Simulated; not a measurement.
# VFe: how the free axis answers a strain

VFe, Pm-3m, a = 2.839 Å. The structure is a Materials Project entry; whether it is the stable form wasn't checked. The program: PBEsol, PAW, 420 eV, Γ-centred 14×14×14 mesh on 2 atoms, Gaussian smearing 0.10 eV; collinear spin, largest moment 0.9 μB. Series: uniaxial strain along a, with b, c and atoms relaxed; x is the strain in per cent. y is the change of c in per cent of 2.839 Å.

| x (%) | y (%) |
| --- | --- |
| -6.0 | ? |
| -4.0 | 1.61 |
| -2.0 | 0.82 |
| 0.0 | 0.00 |
| 2.0 | -0.84 |
| 4.0 | -1.69 |
| 6.0 | -2.59 |

Question: Fit y = c1 x + c2 x² to the other rows, say what c1 measures, and predict the missing y.

Answer: Least squares on the rows shown. y = −0.4138 x − 0.002840 x². So −c1 = 0.414 is Poisson's ratio for this pair of axes. At x = -6.0 the fit asked for gives 2.38 %. The run gave 2.33 %, so the fit is 0.05 % too high, 1 % of the span of the series, against an rms of 0.006 % on the fitted rows. The row lies outside the fitted range. With a term in x³ added, a fit to the same known rows predicts 2.40 %, further off still.

Only parallel moments were tried here.

Wall times with 2 atoms in the input, where recorded: PBEsol single point, 21 s; PBEsol cell relaxation (6 runs), 59 to 88 s each. They ran on one thread (processor not recorded). This isn't a like-for-like benchmark. The program was a development build.
